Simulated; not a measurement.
A single-point calculation of a 2-atom cell of SbAs started from a crystallographic database with a plane-wave code, at the level LDA. Cell and atoms come from a relaxation with r2SCAN.

Input (YAML):
```yaml
crystal:
  lattice:
    - [2.0430916326, 1.1795795041, 3.3833097646]
    - [-2.0430916326, 1.1795795041, 3.3833097646]
    - [0.0, -2.3591590082, 3.3833097646]
  atoms:
    - { symbol: Sb, position: [0.5, 0.5, 0.5] }
    - { symbol: As, position: [0.0, 0.0, 0.0] }
kpoints:
  mp_grid: { grid: [8, 8, 8] }
  band_path:
    path:
      - [0.0, 0.0, 0.0]
      - [0.5, 0.5, 0.5]
      - [0.7522970242, 0.2477029758, 0.5]
      - [0.5, -0.2477029758, 0.2477029758]
      - [0.5, 0.0, 0.0]
      - [0.3738514879, -0.3738514879, 0.0]
      - [0.6261485121, 0.0, 0.3738514879]
      - [0.5, 0.0, 0.5]
      - [0.25, 0.25, 0.375]
      - [0.5, -0.0247702976, 0.0247702976]
    npoints: 1
hamiltonian:
  xc: lda
scf:
  occupations: { method: fermi_dirac, width: 0.02 }
  n_extra_bands: 4
output:
  forces: true
  stress: true
  eigenvalues: true
  write_density: true
  write_potential: true
  elf: true
  volumetric_format: npy
```

Command: `dft run input.yaml --threads 2 --pin off --max-ram 2211MiB --backend cpu --events-out ev --progress --plain --runs-dir out`.

The output, standing remarks left out:
```
Functional definition: SPW92
Crystal: 2 atoms, lattice volume = 48.922 Å³
Basis set: ecut = 420 eV, 941 PW (Γ)
Bands: 19, of which v1, the nominal top of the filled ones, is band 15 counted from 1 (14 counted from 0)
Symmetry: 12 space group operations
Space group: R-3m (ITA 166)
k-points: 65 of 512
preconditioner: auto → Kerker (q_TF=auto, 2.515 Å⁻¹)  [metal: Δε(μ)=0.029 eV  σ=0.020 eV  ℏωp=16.8 eV]
SCF 1 converged in 8 iterations: F = -11109.414179 eV  dr2 = 3.28e-9
SCF converged after 8 iterations
Free energy (F): -11109.414179 eV
Internal energy: -11109.412662 eV  (E = F + TS)
E sigma→0 (E₀):  -11109.413421 eV
Entropy (-TS):   -0.001517 eV (-0.759 meV/atom)
Fermi energy:    10.650045 eV
--- Stress (GPa, compression-positive) ---
       -2.939701       0.000000       0.000000
        0.000000      -2.939701       0.000000
        0.000000       0.000000      -3.239370
  P = ⅓ Tr σ = -3.0396 GPa (-30.396 kbar)
```

The file bands.tsv (bands near the Fermi energy, numbered from 0, rounded):
```tsv
# k_distance	band_10	band_11	band_12	band_13	band_14	band_15	band_16	band_17	band_18
# fermi_ev = 10.650045
# [0, 0, 0] at k_distance = 0.000000
# [0.5, 0.5, 0.5] at k_distance = 0.928556
# [0.7522970242, 0.2477029758, 0.5] at k_distance = 1.704453
# [0.5, -0.2477029758, 0.2477029758] at k_distance = 2.459125
# [0.5, 0, 0] at k_distance = 3.220894
# [0.3738514879, -0.3738514879, 0] at k_distance = 3.882641
# [0.6261485121, 0, 0.3738514879] at k_distance = 4.538223
# [0.5, 0, 0.5] at k_distance = 4.926172
# [0.25, 0.25, 0.375] at k_distance = 5.730131
# [0.5, -0.0247702976, 0.0247702976] at k_distance = 6.762042
# levels_relative_to = fermi_ev
0.000	-13.783	-5.104	-1.965	-1.792	-1.792	3.598	3.598	3.665	5.241
0.929	-11.379	-10.296	-0.968	-0.968	-0.244	-0.244	-0.203	0.671	8.948
1.704	-10.688	-9.337	-5.366	-5.358	-0.055	0.347	5.450	5.474	6.744
2.459	-10.688	-9.337	-5.366	-5.358	-0.055	0.347	5.450	5.474	6.744
3.221	-11.335	-10.228	-1.081	-1.016	-0.420	-0.312	-0.283	0.541	9.013
3.883	-10.847	-9.272	-5.786	-3.395	-2.972	3.362	3.712	4.616	6.540
4.538	-10.847	-9.272	-5.786	-3.395	-2.972	3.362	3.712	4.616	6.540
4.926	-11.177	-7.983	-6.281	-4.017	-3.898	2.270	5.595	5.640	7.398
5.730	-12.641	-8.182	-3.207	-0.774	0.122	0.179	0.384	3.749	5.797
6.762	-11.322	-10.212	-1.486	-1.312	-0.462	-0.406	0.221	0.961	8.841
```
In order the rows are Γ, T, H₂, H₀, L, S₀, S₂, F, (1/4, 1/4, 3/8), H₀–L (0.90).

Planar averages along the third cell vector, from rho_z.tsv and v_z.tsv (valence density with its augmentation; electrostatic potential energy of an electron, of which only differences have a meaning):
```
z (Å)  ρ (e/Å³)  v_es (eV)
 0.00     1.226       9.76
 0.27     0.931       9.31
 0.55     0.483       8.40
 0.82     0.290       7.75
 1.10     0.274       7.29
 1.37     0.374       6.51
 1.65     0.652       5.68
 1.92     0.982       5.22
 2.06     1.039       5.16
 2.34     0.834       5.40
 2.61     0.489       6.05
 2.89     0.306       6.95
 3.16     0.268       7.53
 3.44     0.354       8.04
 3.71     0.685       8.86
 3.99     1.142       9.64
```

LDA gives no gap: the lowest nominally empty band dips 0.53 eV below the top of the last filled one (its bottom at H₀–L (0.90 of the way from H₀), the top at k = (1/4, 1/4, 3/8)), so the cell is a metal or semimetal at this level. Edges are sought over the mesh and the listed points. At this geometry LDA finds -3.04 GPa, compression counted positive: its own equilibrium volume is smaller.

Spin-unpolarised throughout; all numbers are computed.

No spin-orbit coupling is included; it can move band edges with weight on the heavy atoms by tenths of an eV.

Where bands overlap, v1 and c1 are numbered by the electron count and aren't everywhere filled or empty.

Time and hardware: 4 timed runs behind this (inputs of 2 atoms) took 2.1 to 17 s of wall time each, on 2 threads (processor not recorded). For example: LDA single point, 2.1 s; r2SCAN relaxation, 17 s. This isn't a like-for-like benchmark. The program was a development build.
